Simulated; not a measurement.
# Zone-centre phonons of BP at 35 GPa: input and output

Theory: DFT PBEsol, scalar-relativistic, plane waves, PAW.

Launched with:
```bash
dft run input.yaml --threads 1 --pin off --max-ram 3072MiB --backend cpu --events-out ev --progress --plain --runs-dir out
```

Input (bare energies are in eV):
```yaml
crystal:
  lattice:
    - [3.0172496858, 0.0, 0.0]
    - [-1.5086248429, 2.6130148774, 0.0]
    - [0.0, 0.0, 5.0189396058]
  atoms:
    - { symbol: B, position: [0.6666666667, 0.3333333333, 0.5010357722] }
    - { symbol: B, position: [0.3333333333, 0.6666666667, 0.0010357722] }
    - { symbol: P, position: [0.6666666667, 0.3333333333, 0.8739642278] }
    - { symbol: P, position: [0.3333333333, 0.6666666667, 0.3739642278] }
basis:
  ecutwfc: 420
kpoints:
  mp_grid: { grid: [12, 12, 8] }
hamiltonian:
  xc: pbesol
scf:
  occupations: { method: gaussian, width: 0.01 }
output:
  eigenvalues: true
phonons:
  method: dfpt
  eigenvectors: true
```

The end of the output:
```
--- Phonons (Γ-DFPT): 4 representative perturbations + reference, on 320 of 1152 k-points (Σ response iterations 12) ---
  k mesh reduced under 2 symmetry operations, with k and −k counted as one. Each operation leaves every solved perturbation unchanged. A smaller set is not used because it would not reduce the number of displacements ...
  ASR residual: 8.272e-6 → 0.000e0 eV/Å²; symmetrization residual: 3.776e-6 eV/Å²
  ASR residual per site (eV/Å²): 5.53e-6 5.53e-6 8.27e-6 8.27e-6
  Γ frequencies (cm⁻¹): 0.00 0.00 0.00 190.01 190.01 585.96 912.11 915.67 915.67 933.46 939.74 939.74
  non-analytic LO–TO correction: not included (Born effective charges unavailable; polar crystals: no LO–TO splitting at Γ)
```

Time: 48 s on 1 thread of Intel(R) Xeon(R) Platinum 8488C (Sapphire Rapids) (shared host), peak memory 0.87 GiB.

Other phases may be more stable at this pressure. The bands were filled as in an insulator; under compression the gap may have closed between mesh points.

This wurtzite form isn't the usual stable structure of the compound at low pressure.